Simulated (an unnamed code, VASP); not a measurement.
**NaHF2 in VASP and in the unnamed code**

```
CELL_PARAMETERS angstrom
1.73676 1.00272 4.60888
-1.73676 1.00272 4.60888
0.00000 -2.00544 4.60888
ATOMIC_POSITIONS crystal
Na 0.00000 0.00000 0.00000
H 0.50000 0.50000 0.50000
F 0.41729 0.41729 0.41729
F 0.58271 0.58271 0.58271
```

Alike in both runs: task single point; functional r2SCAN; k mesh 9 × 9 × 9; occupations gaussian, width 0.02 eV; no spin polarisation.

|  | VASP | unnamed code |
| --- | --- | --- |
| version | VASP 6.6.1 | unnamed code |
| potentials or method | VASP PAW PBE potentials, release 64 (Na_pv, H, F) | scalar-relativistic, plane waves, PAW |
| plane-wave cutoff (eV) | 520 | 500 |
| valence electrons in the cell | 22 | 24 |

|  | VASP | unnamed code | unnamed code less VASP |
| --- | --- | --- | --- |
| gap on the k mesh at the Fermi level (eV) | 7.70 | 7.69 | -0.001 |
| least direct gap on the mesh (eV) | 7.79 | 7.78 | -0.017 |

The two sets of potentials don't hold the same shells in valence.

Caveats: an odd mesh through Γ misses points on the zone boundary, where band edges often lie. r2SCAN opens gaps a little over a GGA but as a rule still falls short of measured ones.

Run times:

|  | VASP | unnamed code |
| --- | --- | --- |
| wall time | not given | 4.9 s |
| run on | 1 core | 1 thread |
| processor | AMD EPYC 7R43 (Zen 3) | Intel Xeon Platinum 8488C (Sapphire Rapids) |
| launch command | `mpirun -np 1 vasp_std > vasp.out` | `dft run input.yaml --threads 1 --pin off --max-ram 2560MiB --backend cpu --events-out ev --progress --plain --runs-dir out` |

Each run was timed once on a host shared with other jobs, which can slow it. A time includes anything else that the run computed. The unnamed code was a development build. These times show the scale of the cost.
